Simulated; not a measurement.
Crystal: Bi2Te2Se.

```
Bi Te Se
1.0
     2.16097    1.24764   10.58557
    -2.16097    1.24764   10.58557
     0.00000   -2.49527   10.58557
Bi Te Se
2 2 1
Cartesian
  0.0000 0.0000 12.4398
  0.0000 0.0000 19.3169
  0.0000 0.0000 24.7831
  0.0000 0.0000 6.9736
  0.0000 0.0000 0.0000
```

The cell is a database's computed one.

```yaml
Program: an electronic-structure code
Task: relaxation of cell and atoms
Functional: revPBE
Dispersion: D3(BJ)
Potentials_or_basis: built-in PAW
Cutoff: "420 eV (not typed: the program's choice for these potentials)"
k_mesh: 7 × 7 × 7
Occupations: fermi-dirac, width 0.05 eV
Spin: no spin polarisation
```

At the start: volume 34.25 Å³/atom.

Q: Where does the relaxation end?

A: It ends after 7 steps and the volume is 30.96 Å³/atom (-9.6 %); space group R-3m (No. 166, to 0.05 Å).

The path:
```tsv
step	energy change (eV)	largest force (eV/Å)	volume (Å³)
1	0.0000	0.1409	171.24
2	-0.1259	0.2321	156.47
3	-0.1523	0.0757	152.02
4	-0.1647	0.0490	155.17
5	-0.1652	0.0240	154.88
6	-0.1653	0.0013	154.82
7	-0.1630	0.0011	154.82
```

Final structure:
```
Bi Te Se
1.0
     2.13572    1.23306    9.79843
    -2.13572    1.23306    9.79843
     0.00000   -2.46612    9.79843
Bi Te Se
2 2 1
Cartesian
  0.0000 0.0000 11.6216
  0.0000 0.0000 17.7737
  0.0000 0.0000 23.1955
  0.0000 0.0000 6.1998
  0.0000 0.0000 0.0000
```

Caveat: the plane-wave basis is chosen anew once the cell has moved, so the energies of steps on either side of that aren't comparable; the PAW data sets come from PBE, with cores solved anew for the run's functional, which leaves a small shift of forces and pressure.

Run time: the revPBE+D3(BJ) cell relaxation behind this (5 atoms in its input) needed 76 s of wall time on 2 threads of Arm Neoverse V2, with a peak memory of 0.63 GiB. Command: `dft run input.yaml --threads 2 --pin off --max-ram 5120MiB --backend cpu --events-out ev --progress --plain --runs-dir out`. The host was shared with other jobs. The program was a development build.
